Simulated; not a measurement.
InAs:

```
In As
1.0
     4.31140    0.00000    0.00000
    -2.15570    3.73378    0.00000
     0.00000    0.00000    7.08879
In As
2 2
Direct
  0.33333 0.66667 0.00059
  0.66667 0.33333 0.50059
  0.33333 0.66667 0.37491
  0.66667 0.33333 0.87491
```

Measurements of this composition are mostly on another form, of space group No. 216.

| Item | Value |
| --- | --- |
| Program | unnamed code |
| Task | relaxation of cell and atoms |
| Functional | PBEsol |
| Dispersion | D4 |
| Potentials or basis | built-in PAW |
| Cutoff | 420 eV (not typed: the program's choice for these potentials) |
| k mesh | 7 × 7 × 4 |
| Occupations | fermi-dirac, width 0.05 eV |
| Spin | no spin polarisation |

At the start: volume 28.53 Å³/atom.

Where does the relaxation end?

It ends after 5 steps and the volume is 27.66 Å³/atom (-3.0 %); space group P6_3mc (No. 186, to 0.05 Å).

The path:
```
step  energy change (eV)  largest force (eV/Å)  volume (Å³)
   1              0.0000                0.0020       114.11
   2             -0.0146                0.0013       108.89
   3             -0.0195                0.0001       110.74
   4             -0.0195                0.0002       110.64
   5             -0.0189                0.0002       110.64
```

Final structure:
```
In As
1.0
     4.26807    0.00000    0.00000
    -2.13404    3.69626    0.00000
     0.00000    0.00000    7.01325
In As
2 2
Direct
  0.33333 0.66667 0.00062
  0.66667 0.33333 0.50062
  0.33333 0.66667 0.37488
  0.66667 0.33333 0.87488
```

Caveat: the plane-wave basis is chosen anew once the cell has moved, so the energies of steps on either side of that aren't comparable; the PAW data sets come from PBE, with cores solved anew for the run's functional, which leaves a small shift of forces and pressure.

Time and hardware: the PBEsol+D4 cell relaxation behind this (4 atoms in its input) took 28 s of wall time on 2 threads of Intel Xeon at 2.5 GHz (Skylake/Cascade Lake), with a peak memory of 0.42 GiB. The command was `dft run input.yaml --threads 2 --pin off --max-ram 5632MiB --backend cpu --events-out ev --progress --plain --runs-dir out`. The host was shared, and the program was a development build.
